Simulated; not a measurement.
**SrC2 under changes of volume**

One of the cells (19.089 Å³/atom); the others are scaled copies at fixed shape and fractional positions:

```
Sr C
1.0
    -2.05715    2.05715    3.38300
     2.05715   -2.05715    3.38300
     2.05715    2.05715   -3.38300
Sr C
1 2
Direct
  0.00000 0.00000 0.00000
  0.58800 0.58800 0.00000
  0.41200 0.41200 0.00000
```

| Item | Value |
| --- | --- |
| Program | unnamed code |
| Functional | PBEsol |
| Potentials or basis | built-in PAW |
| Cutoff | 420 eV (not typed: the program's choice for these potentials) |
| k mesh | 9 × 9 × 9 |
| Occupations | fermi-dirac, width 0.05 eV |
| Spin | no spin polarisation |

| volume (Å³/atom) | energy over the lowest point (meV/atom) | pressure (GPa) | gap on the mesh (eV) | largest force (eV/Å) |
| --- | --- | --- | --- | --- |
| 17.943 | 75.37 | 11.4 | 1.75 | 9.320 |
| 18.325 | 51.00 | 9.1 | 1.79 | 8.368 |
| 18.707 | 31.94 | 7.0 | 1.82 | 7.469 |
| 19.089 | 17.73 | 5.0 | 1.85 | 6.619 |
| 19.470 | 7.92 | 3.2 | 1.88 | 5.816 |
| 19.852 | ? | ? | ? | ? |
| 20.234 | 0.00 | 0.2 | 1.93 | 4.338 |

Question: What does the run at 19.852 Å³/atom give?

Answer: Energy over the lowest point 2.13 meV/atom; pressure 1.6 GPa; gap on the mesh 1.91 eV; largest force 5.056 eV/Å.

Worked out: A Birch-Murnaghan fit of order 3 (a polynomial in V^(-2/3)) to the other rows has its minimum at 20.28 Å³/atom, just outside them, with B0 = V·E''(V) = 74 GPa and B' = 3.8 at fixed shape and positions, which overstates the stiffness. It gives 2.13 meV/atom at 19.852 Å³/atom, against the run's 2.13, and -dE/dV = 1.6 GPa, against 1.6. A straight line through the other rows of the gap, of slope 1.49 eV per unit of ln V, gives 1.91 eV, against the run's 1.91.

Energies are extrapolated to zero smearing.

Caveats: odd divisions of the mesh miss points on the zone boundary, where band edges often lie, so the gap on the mesh can be too wide; the PAW data sets come from PBE, with cores solved anew for the run's functional, which leaves a small shift of forces and pressure; forces of over 1 eV/Å show positions far from the minimum, so gaps and moduli don't describe the material at rest.

A mesh can miss the band edges. Spin-orbit coupling on Sr is left out.

Cost: 7 timed runs behind this (PBEsol single point; inputs of 3 atoms) needed 2 to 2.9 s of wall time each (median 2.1 s), on one thread of Intel Xeon at 2.3 GHz. Launch command: `dft run input.yaml --threads 1 --pin off --max-ram 3584MiB --backend cpu --events-out ev --progress --plain --runs-dir out`. The hosts were shared with other jobs. The program was a development build.
